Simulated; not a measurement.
This script makes an equation of state with a fit of CaSi2, space group P6/mmm with the DFT code, driven from Python.

The script, `casi2_eos.py`:
```python
"""Equation of state of CaSi2."""

import argparse
import logging
import sys

import dft as az
import numpy as np
from pymatgen.analysis.eos import EOS

logging.basicConfig(stream=sys.stdout, format="%(levelname)s %(message)s")
logger = logging.getLogger("calc")
logger.setLevel(logging.INFO)

parser = argparse.ArgumentParser(description="Equation of state of CaSi2.")
parser.add_argument("--occupations", default="Marzari-Vanderbilt", help="how the bands are filled")
parser.add_argument("--width-ev", type=float, required=True, help="smearing width (eV)")
parser.add_argument("--cutoff-ev", type=float, default=500.0, help="plane-wave cutoff (eV)")
parser.add_argument("--mesh", type=int, nargs=3, required=True, help="k-point sampling")
args = parser.parse_args()

vectors0 = np.array([
    [4.102708, 0.0, 0.0],
    [-2.051354, 3.55305, 0.0],
    [0.0, 0.0, 4.21125],
])
sites = [
    ("Ca", (0.0, 0.0, 0.0)),
    ("Si", (1 / 3, 2 / 3, 0.5)),
    ("Si", (2 / 3, 1 / 3, 0.5)),
]


def crystal_on(cell):
    crystal = az.Crystal(lattice=az.Lattice.of(cell))
    for symbol, position in sites:
        crystal = crystal.atom(symbol, position)
    return crystal


def main() -> None:
    # scale the volume, keep shape and fractions
    volumes, energies, pressures = [], [], []
    for scale in np.linspace(0.9, 1.1, 9):
        cell = vectors0 * scale ** (1 / 3)
        model = (
            crystal_on(cell).calculation()
            .functional(az.Functional.PBESOL)
            .occupations(args.occupations, width=args.width_ev)
            .basis(args.cutoff_ev)
            .kpoints(*args.mesh)
            .stress()
        )
        data = model.run().report
        volumes.append(abs(np.linalg.det(cell)) / len(sites))
        energies.append(data["free_energy_ev"] / len(sites))
        pressures.append(np.trace(data["stress_gpa"]) / 3)
        logger.info(f"V = {volumes[-1]:8.4f} A^3/atom  F = {energies[-1]:.5f} eV/atom  P = {pressures[-1]:8.3f} GPa")

    for form in ["vinet", "murnaghan"]:
        fit = EOS(eos_name=form).fit(volumes, energies)
        logger.info(f"{form:18s} V0 {fit.v0:8.4f} A^3/atom  B0 {fit.b0_GPa:7.1f} GPa  B1 {fit.b1:5.2f}")


if __name__ == "__main__":
    main()
```

From its runs, with one value withheld:

| V (Å³/atom) | F less the lowest row shown (meV/atom) |
| --- | --- |
| 18.416 | 20.30 |
| 18.928 | 7.13 |
| 19.440 | 0.64 |
| 19.951 | 0.00 |
| 20.463 | 4.16 |
| 20.974 | 12.57 |
| 21.486 | 24.60 |
| 21.997 | 39.82 |
| 22.509 | ? |

What is the missing energy at 22.509 Å³ an atom?

A third-order Birch-Murnaghan fit, E = E0 + (9 V0 B0 / 16) [(t - 1)³ B' + (t - 1)² (6 - 4t)] with t = (V0/V)^(2/3), through the 8 rows shown gives V0 = 19.763 Å³, B0 = 62.9 GPa, B' = 4.89 and E0 = -0.39 meV. At V = 22.509 Å³, t = 0.91692, and the fit extrapolates to 57.64 meV. The run gave 58.00 meV, a miss of 0.36 meV.

Notes:
- Shape and fractional positions are held along the curve, so the bulk modulus is an upper value where they are free to relax.
- For a metal this k-point mesh is coarse: on a finer one energies can move by several to tens of meV an atom and pressures by half a GPa or more, differences at one mesh by less.
- Pressure is positive in compression.
- This cell is a computed structure, which may not be the phase found in nature.
- Timing: 11 s on 1 thread of Intel(R) Xeon(R) 6975P-C (Granite Rapids), on a shared host, peak memory 0.51 GiB.
